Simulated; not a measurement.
A run of the program is set up as follows.

The input input.yaml:

```yaml
crystal:
  lattice:
    - [3.5303341067, 0.0, 0.0]
    - [0.0, 3.5303341067, 0.0]
    - [0.0, 0.0, 3.5303341067]
  atoms:
    - { symbol: Ge, position: [0.0, 0.0, 0.0] }
    - { symbol: Ni, position: [0.5, 0.5, 0.0] }
    - { symbol: Ni, position: [0.0, 0.5, 0.5] }
    - { symbol: Ni, position: [0.5, 0.0, 0.5] }
hamiltonian:
  xc: pbe
  pseudopotentials: { kind: paw }
magnetization:
  spin_polarized: true
  initial_magnetization: 0.0
  spin_locking: { lock_magnetization: hard }
kpoints:
  mp_grid: { grid: [6, 6, 6] }
scf:
  occupations: { method: fermi_dirac, width: 0.05 }
  lower_state_search: "off"
output:
  forces: true
  stress: true
  eigenvalues: true
```

Potentials or basis: built-in PAW.

Run with:

```bash
$ dft run input.yaml --threads 2 --pin off --max-ram 5632MiB --backend cpu --events-out ev --progress --plain --runs-dir out
```

(1) What does it give for the pressure?

## Answers

(1) 8.5 GPa.

Caveat: the total moment is fixed, so each spin has its own Fermi level; the thresholds are loose for stress.

The PBE single point behind this (4 atoms in its input) needed 1.6 s (wall time) on 2 threads of Arm Neoverse V1, with a peak memory of 0.34 GiB. The host was shared, and the program was a development build.
